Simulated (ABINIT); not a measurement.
# CaCl2 (P4_2/mnm) in ABINIT: tuning preconditioner

Aim: find the choice of preconditioner that runs CaCl2 fastest, at PBE. This setting moves, with any that are tied to it; all else stays.

Program: ABINIT 10.8.3 (patched build). These are calculated values, not measurements. Logs are shortened: lines on timing, memory, paths and dates and some standing lists are left out, and cuts for length are marked. The log counts tension as positive stress, the text compression.

### Step 1. The structure

It takes space group P4_2/mnm (No. 136, tetragonal). The conventional cell has a = 6.405 Å, b = 6.405 Å, c = 4.184 Å, α = 90.00°, β = 90.00°, γ = 90.00°. Around Ca (site symmetry mmm) lie 6 Cl at 2.75 Å. Cl (site symmetry m2m) is surrounded by 3 Ca at 2.75 Å.

The cell comes from a database or a generator and needn't be the stable form of this composition.

### Step 2. With preconditioner diemac 1e+06, diemix 1

Contents of run.abi:

```
pp_dirpath "./"
pseudos "Ca.GGA_PBE-JTH.xml, Cl.GGA_PBE-JTH.xml"

acell 6.40523845 6.40523845 4.18432545 Angstrom
rprim
     1.0000000000     0.0000000000     0.0000000000
     0.0000000000     1.0000000000     0.0000000000
     0.0000000000     0.0000000000     1.0000000000
ntypat 2
znucl 20 17
natom 6
typat 1 1 2 2 2 2
xred
     0.0000000000     0.0000000000     0.0000000000
     0.5000000000     0.5000000000     0.5000000000
     0.1967961300     0.8032038700     0.5000000000
     0.3032038700     0.3032038700     0.0000000000
     0.8032038700     0.1967961300     0.5000000000
     0.6967961300     0.6967961300     0.0000000000

ecut 680.284656 eV
pawecutdg 47.0
pawxcdev 0

kptopt 1
ngkpt 3 3 6
nshiftk 1
shiftk 0.0 0.0 0.0

ixc 11

nband 29
occopt 7
tsmear 0.05 eV

nstep 80
tolvrs 1.0e-9
diemac 1000000.0
diemix 1.0

iomode 3
prtwf 0
prtden 0
prteig 0
prtebands 0
enunit 2
```

Potentials or basis: JTH PAW PBE v2.0.

The run is started by

```bash
mpirun --bind-to none -np 4 abinit run.abi > log 2>&1
```

run.abo:

```text
.Version 10.8.3 of ABINIT
 Symmetries : space group P4_2/m n m (#136); Bravais tP (primitive tetrag.)
================================================================================
 Values of the parameters that define the memory need of the present run
     intxc =       0    ionmov =       0      iscf =      17    lmnmax =      18
     lnmax =       6     mgfft =      60  mpssoang =       3    mqgrid =    3736
     natom =       6  nloc_mem =       2    nspden =       1   nspinor =       1
    nsppol =       1      nsym =      16    n1xccc =       1    ntypat =       2
    occopt =       7   xclevel =       2
       mpw =        6934          nfft =      129600          nkpt =          12
Pmy_natom=         2
 PAW method is used; the additional fine FFT grid is defined by:
   mgfftf=        80    nfftf =    320000
================================================================================
================================================================================

--------------------------------------------------------------------------------
------------- Echo of variables that govern the present computation ------------
--------------------------------------------------------------------------------
 -outvars: echo values of preprocessed input variables --------
            acell      1.2104146442E+01  1.2104146442E+01  7.9072291222E+00 Bohr
              amu      4.00780000E+01  3.54527000E+01
           diemix      1.00000000E+00
             ecut      2.50000000E+01 Hartree
           enunit           2
              ixc          11
         kptrlatt        3    0    0      0    3    0      0    0    6
          kptrlen      3.63124393E+01
            natom           6
            nband          29
            ngfft          60      60      36
          ngfftdg          80      80      50
             nkpt          12
            nstep          80
             nsym          16
           ntypat           2
           occopt           7
[... 254 lines left out ...]
PAW spherical_terms :  2.28724079950293E+00
internal            : -1.35117243876720E+02
'-kT*entropy'       : -8.90268991443876E-18
total_energy_dc     : -1.35117243876720E+02
total_energy_dc_eV  : -3.67672751162185E+03
...

--- !EnergyTermsWithPAWCore
iteration_state     : {dtset: 1, }
comment             : 'Components of total free energy, including PAW core contributions'
Total energy        : -3.20732134396231E+03
Total energy DC     : -3.20732134486090E+03
Total energy (eV)   : -8.72756599055374E+04
Total energy DC (eV): -8.72756599299891E+04
...

 Cartesian components of stress tensor (hartree/bohr^3)
  sigma(1 1)= -2.06422507E-05  sigma(3 2)=  0.00000000E+00
  sigma(2 2)= -2.06422507E-05  sigma(3 1)=  0.00000000E+00
  sigma(3 3)= -1.84049405E-05  sigma(2 1)=  0.00000000E+00

-Cartesian components of stress tensor (GPa)         [Pressure=  5.8537E-01 GPa]
- sigma(1 1)= -6.07315983E-01  sigma(3 2)=  0.00000000E+00
- sigma(2 2)= -6.07315983E-01  sigma(3 1)=  0.00000000E+00
- sigma(3 3)= -5.41492045E-01  sigma(2 1)=  0.00000000E+00

== END DATASET(S) ==============================================================
================================================================================

 -outvars: echo values of variables after computation  --------
            acell      1.2104146442E+01  1.2104146442E+01  7.9072291222E+00 Bohr
           etotal     -1.3511724388E+02
            fcart     -4.5175090520E-21 -0.0000000000E+00 -0.0000000000E+00
                      -4.5175090520E-21 -0.0000000000E+00 -0.0000000000E+00
                      -7.4684085143E-05  7.4684085143E-05  6.3849291774E-30
                       7.4684085143E-05  7.4684085143E-05 -3.1924645887E-30
                       7.4684085143E-05 -7.4684085143E-05 -6.3849291774E-30
                      -7.4684085143E-05 -7.4684085143E-05  3.1924645887E-30
           strten     -2.0642250689E-05 -2.0642250689E-05 -1.8404940532E-05
                       0.0000000000E+00  0.0000000000E+00  0.0000000000E+00
           xangst      0.0000000000E+00  0.0000000000E+00  0.0000000000E+00
                       3.2026192250E+00  3.2026192250E+00  2.0921627250E+00
                       1.2605261387E+00  5.1447123113E+00  2.0921627250E+00
                       1.9420930863E+00  1.9420930863E+00  0.0000000000E+00
                       5.1447123113E+00  1.2605261387E+00  2.0921627250E+00
                       4.4631453637E+00  4.4631453637E+00  0.0000000000E+00
             xred      0.0000000000E+00  0.0000000000E+00  0.0000000000E+00
                       5.0000000000E-01  5.0000000000E-01  5.0000000000E-01
                       1.9679613000E-01  8.0320387000E-01  5.0000000000E-01
                       3.0320387000E-01  3.0320387000E-01  0.0000000000E+00
                       8.0320387000E-01  1.9679613000E-01  5.0000000000E-01
                       6.9679613000E-01  6.9679613000E-01  0.0000000000E+00
 Calculation completed.
```

Run time: 43 s. Hardware: 4 MPI ranks of Arm Neoverse N1, host not shared; peak memory 0.72 GiB.

What came out:

```yaml
Free_energy: -3676.7275 eV
Pressure: 0.6 GPa
Largest_force: 0.005 eV/Å
Band_gap_on_the_k_mesh: 5.34 eV, direct
Valence_electrons_inside_the_program's_atomic_spheres: Ca 7.40; Cl 4.38
```

### Step 3. With preconditioner diemac 1e+06, diemix 0.7

Edit run.abi of step 2 so:

```diff
@@ -38,3 +38,3 @@
 diemac 1000000.0
-diemix 1.0
+diemix 0.7
```

Potentials or basis: JTH PAW PBE v2.0.

The run is started by

```bash
mpirun --bind-to none -np 4 abinit run.abi > log 2>&1
```

Run time: 46 s. Hardware: 4 MPI ranks of Arm Neoverse N1, host not shared; peak memory 0.72 GiB.

The run converged. Its results:

```yaml
Free_energy: -3676.7275 eV
Pressure: 0.6 GPa
Largest_force: 0.005 eV/Å
Band_gap_on_the_k_mesh: 5.34 eV, direct
Valence_electrons_inside_the_program's_atomic_spheres: Ca 7.40; Cl 4.38
```

### Step 4. With preconditioner diemac 1e+06, diemix 0.4

Edit run.abi of step 3 so:

```diff
@@ -38,3 +38,3 @@
 diemac 1000000.0
-diemix 0.7
+diemix 0.4
```

The run is started by

```bash
mpirun --bind-to none -np 4 abinit run.abi > log 2>&1
```

It took 58 s on 4 MPI ranks of Arm Neoverse N1, host not shared; peak memory 0.72 GiB.

Results (log left out):

- Free energy: -3676.7275 eV
- Pressure: 0.6 GPa
- Largest force: 0.005 eV/Å
- Band gap on the k mesh: 5.34 eV, direct
- Valence electrons inside the program's atomic spheres: Ca 7.40; Cl 4.38

### Step 5. With preconditioner diemac 50, diemix 0.7

Edit run.abi of step 4 so:

```diff
@@ -37,4 +37,4 @@
 tolvrs 1.0e-9
-diemac 1000000.0
-diemix 0.4
+diemac 50.0
+diemix 0.7
```

The run is started by

```bash
mpirun --bind-to none -np 4 abinit run.abi > log 2>&1
```

It took 45 s on 4 MPI ranks of Arm Neoverse N1, host not shared; peak memory 0.72 GiB.

Results (log left out):

| Quantity | Value |
| --- | --- |
| Free energy | -3676.7275 eV |
| Pressure | 0.6 GPa |
| Largest force | 0.005 eV/Å |
| Band gap on the k mesh | 5.34 eV, direct |
| Valence electrons inside the program's atomic spheres | Ca 7.40; Cl 4.38 |

### Step 6. With preconditioner diemac 12, diemix 1

Edit run.abi of step 5 so:

```diff
@@ -37,4 +37,4 @@
 tolvrs 1.0e-9
-diemac 50.0
-diemix 0.7
+diemac 12.0
+diemix 1.0
```

Potentials or basis: JTH PAW PBE v2.0.

The run is started by

```bash
mpirun --bind-to none -np 4 abinit run.abi > log 2>&1
```

Wall time 43 s (4 MPI ranks of Arm Neoverse N1, host not shared); peak memory 0.72 GiB.

Results (log left out):

```
Free energy                                           : -3676.7275 eV
Pressure                                              : 0.6 GPa
Largest force                                         : 0.005 eV/Å
Band gap on the k mesh                                : 5.34 eV, direct
Valence electrons inside the program's atomic spheres : Ca 7.40; Cl 4.38
```

### Step 7. With preconditioner diemac 12, diemix 0.7

Edit run.abi of step 6 so:

```diff
@@ -38,3 +38,3 @@
 diemac 12.0
-diemix 1.0
+diemix 0.7
```

The run is started by

```bash
mpirun --bind-to none -np 4 abinit run.abi > log 2>&1
```

Run time: 42 s. Hardware: 4 MPI ranks of Arm Neoverse N1, host not shared; peak memory 0.72 GiB.

The run converged. Its results:

```yaml
Free_energy: -3676.7275 eV
Pressure: 0.6 GPa
Largest_force: 0.005 eV/Å
Band_gap_on_the_k_mesh: 5.34 eV, direct
Valence_electrons_inside_the_program's_atomic_spheres: Ca 7.40; Cl 4.38
```

### Step 8. With preconditioner diemac 4, diemix 0.7

Edit run.abi of step 7 so:

```diff
@@ -37,3 +37,3 @@
 tolvrs 1.0e-9
-diemac 12.0
+diemac 4.0
 diemix 0.7
```

The run is started by

```bash
mpirun --bind-to none -np 4 abinit run.abi > log 2>&1
```

It took 39 s on 4 MPI ranks of Arm Neoverse N1, host not shared; peak memory 0.72 GiB.

The run converged. Its results:

- Free energy: -3676.7275 eV
- Pressure: 0.6 GPa
- Largest force: 0.005 eV/Å
- Band gap on the k mesh: 5.34 eV, direct
- Valence electrons inside the program's atomic spheres: Ca 7.40; Cl 4.38

### Step 9. With preconditioner diemac 4, diemix 0.4

Edit run.abi of step 8 so:

```diff
@@ -38,3 +38,3 @@
 diemac 4.0
-diemix 0.7
+diemix 0.4
```

Potentials or basis: JTH PAW PBE v2.0.

The run is started by

```bash
mpirun --bind-to none -np 4 abinit run.abi > log 2>&1
```

It took 54 s on 4 MPI ranks of Arm Neoverse N1, host not shared; peak memory 0.72 GiB.

It converged, with:

| Property | Result |
| --- | --- |
| Free energy | -3676.7275 eV |
| Pressure | 0.6 GPa |
| Largest force | 0.005 eV/Å |
| Band gap on the k mesh | 5.34 eV, direct |
| Valence electrons inside the program's atomic spheres | Ca 7.40; Cl 4.38 |

### Step 10. With preconditioner diemac 1.5, diemix 0.5

Edit run.abi of step 9 so:

```diff
@@ -37,4 +37,4 @@
 tolvrs 1.0e-9
-diemac 4.0
-diemix 0.4
+diemac 1.5
+diemix 0.5
```

The run is started by

```bash
mpirun --bind-to none -np 4 abinit run.abi > log 2>&1
```

Run time: 42 s. Hardware: 4 MPI ranks of Arm Neoverse N1, host not shared; peak memory 0.72 GiB.

The run converged. Its results:

```
Free energy                                           : -3676.7275 eV
Pressure                                              : 0.6 GPa
Largest force                                         : 0.005 eV/Å
Band gap on the k mesh                                : 5.34 eV, direct
Valence electrons inside the program's atomic spheres : Ca 7.40; Cl 4.38
```

### Step 11. Result

```tsv
preconditioner	energy less the last converged row (meV/atom)	SCF cycles	wall time (s)
diemac 1e+06, diemix 1	0.00	11	43
diemac 1e+06, diemix 0.7	0.00	12	46
diemac 1e+06, diemix 0.4	0.00	16	58
diemac 50, diemix 0.7	0.00	12	45
diemac 12, diemix 1	0.00	11	43
diemac 12, diemix 0.7	0.00	11	42
diemac 4, diemix 0.7	0.00	10	39
diemac 4, diemix 0.4	0.00	15	54
diemac 1.5, diemix 0.5	0.00	11	42
```

Fastest here: diemac 4, diemix 0.7 (39 s), level within noise with diemac 1e+06, diemix 1, diemac 1e+06, diemix 0.7, diemac 50, diemix 0.7, diemac 12, diemix 1, diemac 12, diemix 0.7, diemac 1.5, diemix 0.5; slowest of those that converged: diemac 1e+06, diemix 0.4 (58 s). These are single runs, one after another on one machine, so differences under about a fifth mean little.

Caveats: an odd mesh through Γ misses points on the zone boundary, where band edges often lie.
